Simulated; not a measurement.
# MnAlPd2: what changed settings do

The task: vary one input for MnAlPd2 at random, run each variation, and where one fails, undo its changes one group at a time.

Computed with an electronic-structure code (DFT PBE, scalar-relativistic, plane waves, PAW for the reference; the trials change it, as their inputs show, unless a step's input says otherwise).

4 further runs of the same task are left out: 2 that didn't finish, 2 set aside as unsound or not needed.

## (1) Starting point

The structure is tetragonal, space group P4/mmm (No. 123). Conventional cell: a = 2.935 Å, b = 2.935 Å, c = 6.900 Å, α = 90.00°, β = 90.00°, γ = 90.00°. Mn (site symmetry 4/mmm) is surrounded by 8 Pd at 2.77 Å and 4 Mn at 2.94 Å. Around Al (site symmetry 4/mmm) lie 8 Pd at 2.63 Å and 4 Al at 2.94 Å. Pd (site symmetry 4mm) has 4 Al at 2.63 Å and 4 Mn at 2.77 Å and 4 Pd at 2.94 Å as nearest neighbours.

As a file:

```
CELL_PARAMETERS angstrom
2.93516 0.00000 0.00000
0.00000 2.93516 0.00000
0.00000 0.00000 6.90041
ATOMIC_POSITIONS crystal
Mn 0.00000 0.00000 0.50000
Al 0.00000 0.00000 0.00000
Pd 0.50000 0.50000 0.23391
Pd 0.50000 0.50000 0.76609
```

Source of the structure: the Materials Project (structure only). It is taken as it stands there.

## (2) The reference input

Contents of input.yaml:

```yaml
crystal:
  lattice:
    - [2.935162, 0.0, 0.0]
    - [0.0, 2.935162, 0.0]
    - [0.0, 0.0, 6.900414]
  atoms:
    - { symbol: Mn, position: [0.0, 0.0, 0.5], spin: 4.0 }
    - { symbol: Al, position: [0.0, 0.0, 0.0] }
    - { symbol: Pd, position: [0.5, 0.5, 0.233911] }
    - { symbol: Pd, position: [0.5, 0.5, 0.766089] }
basis:
  ecutwfc: 420
kpoints:
  mp_grid: { grid: [6, 6, 2] }
hamiltonian:
  xc: pbe
scf:
  occupations: { method: gaussian, width: 0.1 }
  lower_state_search: "off"
output:
  forces: true
  stress: true
  eigenvalues: true
  populations: true
magnetization:
  spin_polarized: true
```

It was run beforehand and gave: -4596.0636 eV/atom at zero smearing, pressure -0.11 GPa, largest force 0.038 eV/Å, no gap on the mesh, site moments Mn +4.00, Pd +0.17 (×2) μB, in 13 SCF cycles and 13 s.

Settings here are deliberately varied, not converged. Energies are extrapolated to zero smearing. Many trials also carry a cap on SCF cycles, which stays when other changes are undone.

## (3) Trial 1

Contents of input.yaml:

```yaml
crystal:
  lattice:
    - [2.935162, 0.0, 0.0]
    - [0.0, 2.935162, 0.0]
    - [0.0, 0.0, 6.900414]
  atoms:
    - { symbol: Mn, position: [0.311, 0.384, 0.895], spin: 4.4 }
    - { symbol: Al, position: [0.311, 0.384, 0.395] }
    - { symbol: Pd, position: [0.811, 0.884, 0.628911], spin: 0.19 }
    - { symbol: Pd, position: [0.811, 0.884, 1.161089], spin: 0.19 }
basis:
  ecutwfc: 400
kpoints:
  mp_grid: { grid: [4, 4, 1] }
hamiltonian:
  xc: pbe
scf:
  occupations: { method: gaussian, width: 0.1 }
  lower_state_search: "off"
  max_iter: 60
output:
  forces: true
  stress: true
  eigenvalues: true
  populations: true
magnetization:
  spin_polarized: true
```

On the command line:

```
> dft run input.yaml --threads 1 --pin off --max-ram 1331MiB --backend cpu --events-out ev --progress --plain --runs-dir out
```

What it wrote:

```text
Warning: basis.ecutwfc = 400 eV is below the records' recommended 420 eV, and the density's cutoff is lower with it unless basis.ecutrho_ratio is high enough to keep the records' density cutoff: compare with a run at a higher cutoff
Warning: RAYON_NUM_THREADS=1 ignored (pool sized by the plan → 1); use --threads N
Engine: dft, x86_64-unknown-linux-gnu
Pseudopotentials: kind: paw
Pseudopotential: Mn, paw, valence charge 15, recommended cutoff 420 eV (normal), Mn.paw
Pseudopotential: Al, paw, valence charge 3, recommended cutoff 420 eV (normal), Al.paw
Pseudopotential: Pd, paw, valence charge 18, recommended cutoff 420 eV (normal), Pd.paw
Functional definition: PBE
  parameter kappa = 0.804
  parameter beta = 0.06672455060314922
  exchange = pbe_x(kappa = kappa, mu = beta*pi^2/3)
  correlation = pbe_c(beta = beta)
Crystal: 4 atoms, lattice volume = 59.448 Å³
Basis set: ecut = 400 eV, 1091 PW (Γ), exchange–correlation on 40×40×96 points (8 copies of the dense FFT grid, shifted against one another)
Bands: 36, of which v1, the nominal top of the filled ones, is band 27 counted from 1 (26 counted from 0)
Symmetry: 16 space group operations
Space group: P4/mmm (ITA 123), of the structure as read, at distance tolerance 3.9e-5 Å
Magnetic group: BNS 123.339 (UNI 999), of the structure as read, at distance tolerance 3.9e-5 Å
k-points: 6 of 16
Non-local potential: Mn, projectors of the file, l = 0: 3, l = 1: 2, l = 2: 3, l = 3: 1
Non-local potential: Al, projectors of the file, l = 0: 2, l = 1: 2, l = 2: 1
Non-local potential: Pd, projectors of the file, l = 0: 2, l = 1: 2, l = 2: 2, l = 3: 1
PAW form: soft (Blöchl's): semilocal exchange-correlation on the pseudo side does not see the compensation charge
PAW one-centre angular grid: Mn, 590 points (default); XC on 64 Gauss nodes
PAW one-centre angular grid: Al, 110 points (default); XC on 64 Gauss nodes
PAW one-centre angular grid: Pd, 590 points (default); XC on 64 Gauss nodes
Initial density: superposition of atomic densities (chi_scale 0.1, normalization cell)
Starting moments: Σ|m| = 4.78 μB on 3 of 4 sites
Initial wavefunctions: pseudopotential atomic-orbital guess
Functional: x = pbe(κ = 0.804, μ = 0.2195149727645171), c = pbe(β = 0.06672455060314922)
SCF iter   1: F=—  HF=-18392.449622 eV  |F-HF|=—  |Δ(HF+E_count)|=         —  Δρ=2.61e-1 (↑1.40e-1 ↓2.61e-1)  dr2=1.28e2  dr2_m=5.77e0  M=2.093 μB ∫|m|=2.364 μB  β_m=0.30  ethr=3.10e-3  ⟨swp⟩=5.7  Hψ=1649  notcnv=0  defer=2
preconditioner: auto → Kerker (q_TF=auto, 2.685 Å⁻¹)  [metal: Δε(μ)=0.069 eV  Ē_g=7.567 eV  σ=0.100 eV  W_gap=0.37  n_scr=16 (ndim 8)  ℏωp=26.4 eV  f_vac=0.000  D(μ)=5.02/eV (n_scr^D=56)]
spin=Collinear: Kerker preconditioning applied to the charge; magnetization (m = ρ↑ − ρ↓) channel mixes plain (no charge-response kernel on spin).
SCF iter   2: F=—  HF=-18386.914178 eV  |F-HF|=—  |Δ(HF+E_count)|=    5.54e0  Δρ=1.64e-1 (↑1.64e-1 ↓7.07e-2)  dr2=3.45e1  dr2_m=1.47e0  M=2.995 μB ∫|m|=3.098 μB  β_m=0.30  ethr=3.10e-3  ⟨swp⟩=3.8  Hψ=1048  notcnv=0  defer=36
preconditioner: auto → none  [insulator: Δε(μ)=0.109 eV  Ē_g=8.394 eV  σ=0.100 eV  W_gap=0.56  n_scr=16 (ndim 8)  ℏωp=26.4 eV  f_vac=0.000  D(μ)=2.37/eV (n_scr^D=16)  ε∞_Penn≈10.9]
SCF iter   3: F=—  HF=-18384.362086 eV  |F-HF|=—  |Δ(HF+E_count)|=    2.55e0  Δρ=4.65e-2 (↑4.65e-2 ↓3.12e-2)  dr2=7.79e0  dr2_m=1.05e-1  M=3.625 μB ∫|m|=3.767 μB  β_m=0.30  ethr=3.10e-3  ⟨swp⟩=3.6  Hψ=997  notcnv=0  defer=35
SCF iter   4: F=—  HF=-18383.971075 eV  |F-HF|=—  |Δ(HF+E_count)|=   3.91e-1  Δρ=4.79e-2 (↑2.02e-2 ↓4.79e-2)  dr2=2.17e0  dr2_m=4.72e-1  M=4.362 μB ∫|m|=4.447 μB  β_m=1.00  ethr=3.10e-3  ⟨swp⟩=2.4  Hψ=724  notcnv=0  defer=33
SCF iter   5: F=—  HF=-18383.818884 eV  |F-HF|=—  |Δ(HF+E_count)|=   1.52e-1  Δρ=1.30e-2 (↑8.38e-3 ↓1.30e-2)  dr2=1.63e-1  dr2_m=1.26e-2  M=4.421 μB ∫|m|=4.564 μB  β_m=1.00  ethr=3.10e-3  ⟨swp⟩=2.0  Hψ=593  notcnv=0  defer=35
SCF iter   6: F=—  HF=-18383.899088 eV  |F-HF|=—  |Δ(HF+E_count)|=   8.02e-2  Δρ=7.23e-3 (↑7.23e-3 ↓3.40e-3)  dr2=9.17e-2  dr2_m=3.78e-3  M=4.377 μB ∫|m|=4.546 μB  β_m=0.30  ethr=3.01e-4  ⟨swp⟩=2.6  Hψ=702  notcnv=0  defer=35
Mixer restart at iter 6: flushing history
spin-set hold released at iteration 6 (site moments contracting): the magnetisation degrees of freedom join the quasi-Newton model from the next iteration; the mixer history was flushed
SCF iter   7: F=—  HF=-18384.000809 eV  |F-HF|=—  |Δ(HF+E_count)|=   1.02e-1  Δρ=1.23e-2 (↑8.40e-3 ↓1.23e-2)  dr2=5.99e-1  dr2_m=3.55e-3  M=4.505 μB ∫|m|=4.655 μB  β_m=0.17  ethr=1.70e-4  ⟨swp⟩=2.2  Hψ=712  notcnv=0  defer=32  recentre
SCF iter   8: F=—  HF=-18383.952769 eV  |F-HF|=—  |Δ(HF+E_count)|=   4.80e-2  Δρ=8.39e-3 (↑8.39e-3 ↓3.94e-3)  dr2=1.44e-1  dr2_m=4.18e-3  M=4.375 μB ∫|m|=4.550 μB  β_m=0.03  ethr=1.70e-4  ⟨swp⟩=2.0  Hψ=684  notcnv=0  defer=32
SCF iter   9: F=—  HF=-18383.958255 eV  |F-HF|=—  |Δ(HF+E_count)|=   5.49e-3  Δρ=3.85e-3 (↑3.85e-3 ↓3.33e-3)  dr2=3.10e-3  dr2_m=5.71e-3  M=4.469 μB ∫|m|=4.631 μB  β_m=0.07  ethr=1.70e-4  ⟨swp⟩=1.8  Hψ=501  notcnv=0  defer=32
SCF iter  10: F=—  HF=-18384.001343 eV  |F-HF|=—  |Δ(HF+E_count)|=   4.31e-2  Δρ=3.98e-3 (↑3.98e-3 ↓2.03e-3)  dr2=4.40e-3  dr2_m=4.47e-3  M=4.491 μB ∫|m|=4.658 μB  β_m=0.15  ethr=5.73e-6  ⟨swp⟩=2.0  Hψ=730  notcnv=0  defer=32
SCF iter  11: F=—  HF=-18384.014067 eV  |F-HF|=—  |Δ(HF+E_count)|=   1.27e-2  Δρ=1.64e-3 (↑1.08e-3 ↓1.64e-3)  dr2=6.61e-4  dr2_m=9.41e-4  M=4.522 μB ∫|m|=4.692 μB  β_m=0.25  ethr=5.73e-6  ⟨swp⟩=2.1  Hψ=681  notcnv=0  defer=32
SCF iter  12: F=—  HF=-18384.014190 eV  |F-HF|=—  |Δ(HF+E_count)|=   1.24e-4  Δρ=1.08e-3 (↑6.28e-4 ↓1.08e-3)  dr2=2.61e-4  dr2_m=3.89e-4  M=4.520 μB ∫|m|=4.692 μB  β_m=0.41  ethr=1.22e-6  ⟨swp⟩=1.1  Hψ=411  notcnv=0  defer=32
SCF iter  13: F=—  HF=-18384.014286 eV  |F-HF|=—  |Δ(HF+E_count)|=   9.58e-5  Δρ=2.46e-4 (↑2.46e-4 ↓2.31e-4)  dr2=1.48e-5  dr2_m=2.81e-5  M=4.522 μB ∫|m|=4.696 μB  β_m=0.44  ethr=4.82e-7  ⟨swp⟩=1.9  Hψ=515  notcnv=0  defer=32
SCF iter  14: F=—  HF=-18384.014303 eV  |F-HF|=—  |Δ(HF+E_count)|=   1.73e-5  Δρ=2.01e-4 (↑1.64e-4 ↓2.01e-4)  dr2=2.30e-5  dr2_m=1.59e-5  M=4.522 μB ∫|m|=4.696 μB  β_m=0.53  ethr=2.74e-8  ⟨swp⟩=2.0  Hψ=651  notcnv=0  defer=32
SCF iter  15: F=—  HF=-18384.014306 eV  |F-HF|=—  |Δ(HF+E_count)|=   2.85e-6  Δρ=1.20e-4 (↑9.07e-5 ↓1.20e-4)  dr2=9.33e-6  dr2_m=4.99e-6  M=4.521 μB ∫|m|=4.696 μB  β_m=0.77  ethr=2.74e-8  ⟨swp⟩=1.2  Hψ=401  notcnv=0  defer=32
SCF iter  16: F=—  HF=-18384.014307 eV  |F-HF|=—  |Δ(HF+E_count)|=   1.22e-6  Δρ=2.89e-5 (↑1.88e-5 ↓2.89e-5)  dr2=1.66e-6  dr2_m=2.27e-7  M=4.521 μB ∫|m|=4.695 μB  β_m=0.67  ethr=1.73e-8  ⟨swp⟩=1.4  Hψ=416  notcnv=0  defer=32
SCF iter  17: F=-18384.014307 eV  HF=-18384.014307 eV  |F-HF|=2.11e-9  |Δ(HF+E_count)|=   1.25e-7  Δρ=3.68e-6 (↑3.57e-6 ↓3.68e-6)  dr2=1.12e-8  dr2_m=5.72e-9  M=4.521 μB ∫|m|=4.695 μB  ethr=1.85e-10  ⟨swp⟩=8.6  Hψ=1898  notcnv=0
SCF 1 converged in 17 iterations: F = -18384.014307 eV  dr2 = 1.12e-8
SCF converged after 17 iterations
Magnetization: 4.5207 μB (29.2604 up, 24.7396 down)
Absolute magnetization: 4.6966 μB (∫|ρ↑−ρ↓|, with the PAW one-centre terms)
Spin contamination: 0.1314 ħ² per cell (⟨S²⟩ above its minimum at these occupations)
Per-site moments (μB) at R_I (Å): [(4.035058967539299, 1.1430746619384102), (0.014677338639325308, 1.084557428268629), (0.1588325889214956, 1.084557428268629), (0.15883258892149524, 1.084557428268629)]
Free energy (F): -18384.014307 eV
Harris-Foulkes:  -18384.014307 eV  (|F-HF|=2.11e-9)
Internal energy: -18383.998227 eV  (E = F + TS)
E sigma→0 (E₀):  -18384.006267 eV
Entropy (-TS):   -0.016080 eV (-4.020 meV/atom)
Fermi energy:    15.883692 eV
--- Per-component energies (eV) ---
  E_band       = -630.745511
  E_kinetic    = 1351.369961
  E_local      = -6703.624430  (includes V_loc(G=0)·N_el)
  E_nonlocal   = 690.957518
  E_hartree    = 2797.410565
  E_xc         = -490.770666
  E_vxc        = -597.710029  (∫ρ·V_xc dr)
  E_paw        = -9271.535518  (= ΣΔE_a)
  E_vpaw       = -966.562931  (= ΣTr[D̂ρ^β])
  E_aug_tail   = 0.000607  (compensation charges beyond the density's cutoff)
  E_ewald      = -6757.806264
  E_smearing   = -0.016080  (= −TS)
  E_closure    = 0.000000  (closes the sum)
  Σ components = -18384.014307   (vs F -18384.014307, Δ=0.00e0)
--- Forces (eV/Å), atoms counted from 1 ---
  atom   1  Mn     0.00000000     0.00000000     0.00000000
  atom   2  Al    -0.00000000    -0.00000000    -0.00000000
  atom   3  Pd    -0.00000000    -0.00000000     0.39961595
  atom   4  Pd     0.00000000    -0.00000000    -0.39961595
  max |Σ_I F_I| component: 1.04e-22 eV/Å
--- Stress (GPa, compression-positive) ---
       -3.086543      -0.000000       0.000000
       -0.000000      -3.086543      -0.000000
        0.000000      -0.000000       8.483834
  P = ⅓ Tr σ = 0.7702 GPa (7.702 kbar)
--- Band table (eV; the first three rows and the last of 12) ---
  k-point 0 ↑: bands = ["-68.9180", "-68.9168", "-65.3870", "-34.6406", "-34.6406", "-34.6357", "-34.6357", "-34.5701", "-34.5683", "-34.2142", "-34.0270", "-34.0270", "6.5996", "9.8168", "10.4150", "10.8862", "10.9889", "11.4265", "12.8636", "12.8857", "12.8857", "13.0578", "13.0578", "13.6595", "13.9591", "13.9670", "14.3212", "14.5297", "14.5297", "14.6315", "19.3205", "23.3868", "23.3868", "24.1633", "25.2709", "28.1486"]
  k-point 1 ↑: bands = ["-68.9141", "-68.9131", "-65.3843", "-34.6983", "-34.6942", "-34.6344", "-34.6311", "-34.5712", "-34.5525", "-34.2143", "-34.0551", "-34.0261", "7.6606", "10.4494", "10.6399", "11.2534", "11.4868", "12.0965", "12.5648", "12.8292", "12.8308", "13.0313", "13.2630", "13.3708", "13.4210", "13.5309", "14.4456", "14.4557", "14.6447", "14.8095", "18.7832", "21.5571", "23.1827", "23.2069", "24.8824", "25.0628"]
  k-point 2 ↑: bands = ["-68.9103", "-68.9093", "-65.3817", "-34.7580", "-34.7473", "-34.6283", "-34.6266", "-34.5735", "-34.5373", "-34.2163", "-34.0820", "-34.0253", "9.4486", "10.1933", "11.0203", "11.2859", "11.9208", "12.0486", "12.4685", "12.6956", "12.8682", "12.9784", "13.0688", "13.7295", "14.4672", "14.4710", "14.4975", "14.6005", "14.7060", "14.9243", "16.1661", "19.2868", "20.0175", "24.7357", "25.6931", "26.3556"]
  k-point 5 ↓: bands = ["-68.7650", "-68.7640", "-61.0097", "-34.5837", "-34.5837", "-34.5809", "-34.5809", "-34.4395", "-34.4177", "-29.8729", "-29.8729", "-29.8123", "10.1423", "10.8474", "11.0506", "11.0506", "11.9439", "12.1990", "12.1990", "14.3157", "14.9219", "14.9384", "15.5110", "15.7975", "15.7975", "16.4225", "16.4225", "17.9660", "18.8991", "19.1033", "19.2636", "21.5756", "21.5756", "22.6540", "22.6540", "23.2381"]
--- Löwdin populations: 4 sites ---
  site symbol       q [e]    m [muB]
     0     Mn     14.7022     4.2095
     1     Al      3.9105     0.0711
     2     Pd     17.3610     0.1340
     3     Pd     17.3610     0.1340
  spilling = 0.012321 (of n_electrons = 54.000000)
```

Run time: 6.8 s. Hardware: 1 thread of an x86-64 CPU, shared host; peak memory 0.34 GiB.

The run converges in 17 SCF iterations on 6 irreducible k-points: energy 62.0 meV per atom above the reference, pressure 0.77 GPa, largest force 0.400 eV/Å, no gap on the mesh, cell moment 4.52 μB. It warns that the cutoff lies under the recommended one.

[end of part 1 of 4]
